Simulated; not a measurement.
Theory: DFT PBE, scalar-relativistic, plane waves, PAW. All cells share a 420 eV cutoff and Γ-centred k meshes spaced at most 0.3 Å⁻¹ (0.19 for metals, 2π included).

All energies are static (0 K, no zero-point motion). The comparison covers the computed candidates alone. For metals, differences of a few meV/atom aren't resolved. No run is spin-polarised.

30 distinct structures were compared, and 2 of them are shown here.

Order these relaxed structures of Ge by energy, lowest first, with the energy over the lowest of them.
A.

```cif
data_structure
_symmetry_space_group_name_H-M 'Fd-3m:1'
_symmetry_Int_Tables_number 227
_cell_length_a 5.7613
_cell_length_b 5.7613
_cell_length_c 5.7613
_cell_angle_alpha 90.000
_cell_angle_beta 90.000
_cell_angle_gamma 90.000
_cell_volume 191.23
loop_
_atom_site_label
_atom_site_type_symbol
_atom_site_symmetry_multiplicity
_atom_site_Wyckoff_symbol
_atom_site_fract_x
_atom_site_fract_y
_atom_site_fract_z
_atom_site_occupancy
Ge1 Ge 8 b 0.00000 0.00000 0.50000 1
```

B.

```cif
data_structure
_symmetry_space_group_name_H-M 'R-3m:H'
_symmetry_Int_Tables_number 166
_cell_length_a 4.1134
_cell_length_b 4.1134
_cell_length_c 19.6740
_cell_angle_alpha 90.000
_cell_angle_beta 90.000
_cell_angle_gamma 120.000
_cell_volume 288.29
loop_
_atom_site_label
_atom_site_type_symbol
_atom_site_symmetry_multiplicity
_atom_site_Wyckoff_symbol
_atom_site_fract_x
_atom_site_fract_y
_atom_site_fract_z
_atom_site_occupancy
Ge1 Ge 6 c 0.00000 0.00000 0.06738 1
Ge2 Ge 6 c 0.00000 0.00000 0.22259 1
```

A (0 meV/atom), B (266 meV/atom).

Time and hardware: 51 of the runs behind this (PBE cell relaxation) took 6.9 s to 10 min of wall time each (median 68 s), on 1 to 4 threads of various AMD EPYC, Arm Neoverse and Intel Xeon processors (where recorded). Some hosts were shared, so the times are rough. The program was a development build.
